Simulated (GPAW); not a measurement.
Crystal: Ir.

```xyz
2
Lattice="2.7514 0.0000 0.0000 -1.3757 2.3828 0.0000 0.0000 0.0000 4.4623" Properties=species:S:1:pos:R:3 pbc="T T T"
Ir    0.0000    1.5885    1.1156
Ir    1.3757    0.7943    3.3467
```

This isn't the form of Ir at room conditions, which is fcc.

```yaml
Program: GPAW 26.7.0
Task: relaxation of cell and atoms
Functional: PBEsol
Potentials_or_basis: PAW data sets generated in the run's folder for this functional
Cutoff: 600 eV
Basis: pw
k_mesh: 8 × 8 × 5
Occupations: fermi-dirac, width 0.05 eV
Spin: no spin polarisation
```

At the start: pressure -12.6 GPa; volume 14.63 Å³/atom.

**Question.** How do energy, volume and symmetry change on relaxing?

**Answer.** Over 6 steps the energy falls by 21.4 meV/atom and the volume is 14.11 Å³/atom (-3.6 %); space group P6_3/mmc (No. 194, to 0.05 Å).

Step by step:
| step | energy change (eV) | largest force (eV/Å) | pressure (GPa) | volume (Å³) |
| --- | --- | --- | --- | --- |
| 1 | 0.0000 | 0.0000 | -12.61 | 29.25 |
| 2 | -0.0380 | 0.0000 | -4.35 | 28.54 |
| 3 | -0.0426 | 0.0000 | 0.29 | 28.18 |
| 4 | -0.0426 | 0.0000 | 0.03 | 28.20 |
| 5 | -0.0427 | 0.0000 | -0.11 | 28.21 |
| 6 | -0.0428 | 0.0000 | -0.06 | 28.21 |

Final structure:
```yaml
crystal:
  lattice:
    - [2.72209, 0.00000, 0.00000]
    - [-1.36104, 2.35740, 0.00000]
    - [0.00000, 0.00000, 4.39626]
  atoms:
    - { symbol: Ir, position: [0.33333, 0.66667, 0.25000] }
    - { symbol: Ir, position: [0.66667, 0.33333, 0.75000] }
```

Caveat: the real-space grid changes only in steps as the cell moves.

Run time: the PBEsol cell relaxation behind this (2 atoms in its input) needed 70 s of wall time on one thread of Arm Neoverse V2. The host was shared with other jobs, which can slow a run.
